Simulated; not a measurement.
The system is Ga2O3.

```
Ga O
1.0
     2.31792    1.25813    4.47427
    -2.55099    1.42870    4.54915
     0.03118   -3.00436    4.61371
Ga O
4 6
Cartesian
  -0.0777 -0.1081 4.8541
  -0.0329 -0.0594 1.9775
  -0.1181 -0.2075 8.7913
  -0.1558 -0.2684 11.6644
  -1.1324 1.2958 7.9375
  -0.8006 -1.7461 8.0079
  1.5577 -0.0994 7.9207
  0.9209 -1.6026 5.6984
  0.6070 1.4082 5.6278
  -1.7774 -0.2001 5.7061
```

Base run:

* Program: an electronic-structure code
* Functional: PBE
* Potentials or basis: built-in PAW
* Cutoff: 420 eV (not typed: the program's choice for these potentials)
* k mesh: 5 × 5 × 5
* Occupations: fermi-dirac, width 0.05 eV
* Spin: no spin polarisation

Its results: band gap on the k mesh 2.66 eV, indirect (least direct gap 2.85 eV); pressure 12.2 GPa; largest force 0.976 eV/Å.

Task: The run is repeated on the same cell with these changes: cutoff from 420 eV (not typed: the program's choice for these potentials) to 300 eV; k mesh from 5 × 5 × 5 to 7 × 7 × 6. What comes out?

Result: Band gap on the k mesh 2.61 eV, indirect (least direct gap 2.80 eV); pressure 11.3 GPa; largest force 1.140 eV/Å.

Caveats: odd divisions of the mesh miss points on the zone boundary, where band edges often lie, so the gap on the mesh can be too wide; the pressure holds a Pulay correction of +33.2 GPa for the finite cutoff (some runs); forces of over 1 eV/Å show positions far from the minimum, so gaps and moduli don't describe the material at rest (some runs); the cutoff lies under the one recommended for these potentials (some runs).

A k mesh can miss the band edges.

Cost: two timed runs behind this (PBE single point; inputs of 10 atoms) took 11 s of wall time each, on 4 threads of Arm Neoverse V2. Launch command: `dft run input.yaml --threads 4 --pin off --max-ram 11264MiB --backend cpu --events-out ev --progress --plain --runs-dir out`. The hosts were shared with other jobs. The program was a development build.
